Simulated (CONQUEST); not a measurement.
# BaO (Fm-3m) in CONQUEST: reference runs

Aim: a first look at BaO with PBEsol, on the cell as given.

Program: CONQUEST 1.3. These are calculated values, not measurements. Logs are shortened: lines on timing, memory, paths and dates and some standing lists are left out, and cuts for length are marked.

**1. Starting point**

The structure is cubic, space group Fm-3m (No. 225). Conventional cell: a = 5.500 Å, b = 5.500 Å, c = 5.500 Å, α = 90.00°, β = 90.00°, γ = 90.00°. Ba (site symmetry m-3m) has 6 O at 2.75 Å as nearest neighbours. O (site symmetry m-3m) is surrounded by 6 Ba at 2.75 Å.

**2. Single point, PBEsol**

Conquest_input

```
IO.Title BaO
IO.Coordinates coords.dat
IO.FractionalAtomicCoords T
IO.Iprint 2
IO.Iprint_init 1
General.NumberOfSpecies 2
General.PseudopotentialType hamann
AtomMove.TypeOfRun static
AtomMove.FullStress T
Grid.GridCutoff 150
DM.SolutionMethod diagon
Diag.MPMesh T
Diag.GammaCentred T
Diag.MPMeshX 7
Diag.MPMeshY 7
Diag.MPMeshZ 5
Diag.kT 0.00183747
minE.SCTolerance 1e-6
SC.MaxIters 100
IO.AtomChargeOutput T
IO.DumpChargeDensity T
IO.DumpESPot T
%block ChemicalSpeciesLabel
1 137.330 Ba
2 16.000 O
%endblock
```

coords.dat

```
    7.3493098661     0.0000000000     0.0000000000
    0.0000000000     7.3493098661     0.0000000000
    0.0000000000     0.0000000000    10.3934936854
4
  0.0000000000   0.0000000000   0.0000000000 1 T T T
  0.5000000000   0.5000000000   0.5000000000 1 T T T
  0.0000000000   0.0000000000   0.5000000000 2 T T T
  0.5000000000   0.5000000000   0.0000000000 2 T T T
```

Potentials or basis: PseudoDojo NC PBEsol, DZP, grid cutoff 150 Ha.

The run is started by

```
OMP_NUM_THREADS=1 Conquest
```

Output:

```text
Simulation cell dimensions:     7.3493 a0 x     7.3493 a0 x    10.3935 a0

      Atomic coordinates (a0)
         Atom         X         Y         Z  Species
            1    0.0000    0.0000    0.0000        1
            2    3.6747    3.6747    5.1967        1
            3    0.0000    0.0000    5.1967        2
            4    3.6747    3.6747    0.0000        2

         Monkhorst-Pack mesh:   7 x   7 x   5 gamma-centred
        This calculation includes non-local pseudopotentials,
         with a maximum core radius of     10.78210748

    Job title: BaO
    Job to be run: static calculation

[... 5 lines left out ...]
      Using Fermi-Dirac smearing

    Integration grid size:     48 x   48 x   60

    Integration grid spacing:  0.153 a0 x 0.153 a0 x 0.173 a0

    Number of species:  2
    --------------------------------------------------------
    |   #  mass (au)  Charge (e)  SF Rad (a0)  NSF  Label  |
    --------------------------------------------------------
    |   1    137.330      10.000       11.086   14  Ba     |
    |   2     16.000       6.000        5.197   13  O      |
    --------------------------------------------------------
          SCF tolerance:                 0.00000100
          SCF iterations:               100

    LibXC version:  6. 2. 2
    Using the GGA functional Perdew, Burke & Ernzerhof SOL
    Using the GGA functional Perdew, Burke & Ernzerhof SOL

           radial cut-off to be used is taken to be max PAO cut-off radius for this species:   10.782107

           greatest ang. mom. for making density from PAOs:  2

           radial cut-off to be used is taken to be max PAO cut-off radius for this species:    4.856058

           greatest ang. mom. for making density from PAOs:  2
    Minimum blocs/proc is     2160. Maximum blocs/proc is     2160
    set_atom_dens: In set_atomic_density, electrons :      32.000000000000
 matrix_size & matrix_size_padH =           54          54

    Screened ion int: energy:     -64.210633658865 Ha

    new_SC_potl: Starting.  Tolerance:  0.10000E-05

    PulayMixSC: Starting Pulay mixing, A_up =  0.500 A_dn =  0.500
    PulayMixSC: Spin non-polarised calculation.
          Harris-Foulkes Energy            :       -89.484335482800390 Ha
          (TS=0 as O(N) or entropic contribution is negligible)
          DFT Total Energy                 :       -89.016656720119016 Ha
          Total number of electrons        :        32.000000000000611
    PulayMixSC: Pulay iteration     1 residual:              0.87986E-02
          Harris-Foulkes Energy            :       -89.451563462281968 Ha
          GroundState Energy (E-(1/2)TS)   :       -89.451691971026833 Ha
          Free Energy (E-TS)               :       -89.451820479771712 Ha
          DFT Total Energy                 :       -88.884800728577076 Ha
          Total number of electrons        :        31.999998849843735
    PulayMixSC: Pulay iteration     2 residual:              0.12001E-01
          Harris-Foulkes Energy            :       -89.342829019974346 Ha
          (TS=0 as O(N) or entropic contribution is negligible)
          DFT Total Energy                 :       -89.340502121797584 Ha
          Total number of electrons        :        31.999989765046717
    PulayMixSC: Pulay iteration     3 residual:              0.14388E-02
          Harris-Foulkes Energy            :       -89.355161988348726 Ha
          (TS=0 as O(N) or entropic contribution is negligible)
          DFT Total Energy                 :       -89.291919157075995 Ha
          Total number of electrons        :        31.999971182749803
    PulayMixSC: Pulay iteration     4 residual:              0.32557E-02
          Harris-Foulkes Energy            :       -89.341118773982913 Ha
          (TS=0 as O(N) or entropic contribution is negligible)
          DFT Total Energy                 :       -89.341093761470603 Ha
          Total number of electrons        :        31.999978194441873
    PulayMixSC: Pulay iteration     5 residual:              0.83229E-04
          Harris-Foulkes Energy            :       -89.341114550034376 Ha
          (TS=0 as O(N) or entropic contribution is negligible)
          DFT Total Energy                 :       -89.341105285264973 Ha
          Total number of electrons        :        31.999977410573926
    PulayMixSC: Pulay iteration     6 residual:              0.39096E-04
          Harris-Foulkes Energy            :       -89.341112398519911 Ha
          (TS=0 as O(N) or entropic contribution is negligible)
          DFT Total Energy                 :       -89.341111695974220 Ha
          Total number of electrons        :        31.999977189303642
    PulayMixSC: Pulay iteration     7 residual:              0.10161E-04
          Harris-Foulkes Energy            :       -89.341112218684259 Ha
          (TS=0 as O(N) or entropic contribution is negligible)
          DFT Total Energy                 :       -89.341112211472847 Ha
          Total number of electrons        :        31.999977173128812
    PulayMixSC: Pulay iteration     8 residual:              0.98645E-06
    PulayMixSC: Reached SCF tolerance of  0.98645E-06 after      8 iterations
      | Number of electrons      =        31.999977
      |* band energy as 2Tr[K.H] =       -22.196057667377708 Ha
      |  screened ion-ion energy =       -64.210633658864609 Ha
      |  Ha correction           =        -1.157311591779268 Ha
      |  XC correction           =        -1.777153969255012 Ha
      |* Harris-Foulkes energy   =       -89.341112218684259 Ha
      |* DFT total energy        =       -89.341112211472847 Ha
      |  estimated accuracy      =        -0.000000007211412 Ha

    force: Forces on atoms (Ha/a0)
    force:  Atom   X              Y              Z
    force:     1   0.0000000000   0.0000000000   0.0000000000
    force:     2   0.0000000000   0.0000000000   0.0000000000
    force:     3   0.0000000000   0.0000000000   0.0000000000
    force:     4  -0.0000000000   0.0000000000  -0.0000000000

    force: Maximum force :        0.00000000(Ha/a0) on atom         1 in z direction
    force: Force Residual:        0.00000000 Ha/a0
    force: Total stress:         -1.37335023     0.00000000     0.00000000 GPa
                             0.00000000    -1.37335023    -0.00000000
                             0.00000000    -0.00000000    -1.28177841
    force: Average pressure:      1.34282629 GPa

    force: Finished force
    get_E_and_F: Change in energy during last step of electronic optimisation:  0.17984E-06

    BIBLIOGRAPHY: Please consider citing the following references in the conquest.bib file

    CONQUEST:         Bowler2002pt, Miyazaki2004, Nakata2020
    Basis:            Bowler2019
    DM:               Bowler:2006xr
    Pseudopotentials: Hamann2013, Bowler2019
    XC references from LibXC:
```

Run time: 3.5 min. Hardware: 1 thread of Intel Xeon Platinum 8259CL at 2.50GHz (Skylake/Cascade Lake), shared host; peak memory 1.6 GiB.

What came out:

```
Free energy            : -2431.0955 eV
Pressure               : 1.3 GPa
Band gap on the k mesh : 1.74 eV
Mulliken charges       : Ba +0.88; O -0.88 e
```

Levels at points of the mesh, in eV from the valence-band top:
| k point | band 12 | band 13 | band 14 | band 15 | band 16 | band 17 | band 18 | band 19 | band 20 | band 21 |
| --- | --- | --- | --- | --- | --- | --- | --- | --- | --- | --- |
| (0.00, 0.00, 0.00) | -0.36 | -0.36 | -0.17 | -0.17 | 0.00 | 1.74 | 3.45 | 4.61 | 4.61 | 4.61 |

Caveat: Mulliken charges move with the basis; the box holds several primitive cells, so bands are folded and the points are those of the box's own zone; spin-orbit coupling is left out, which moves the levels of the heavy elements; an odd mesh through Γ misses points on the zone boundary, where band edges often lie; the basis of atomic orbitals isn't converged, which shifts pressures, moduli and gaps; the run breaks the cell's symmetry a little. A hybrid or GW would open this gap; PBEsol tends to underestimate it.
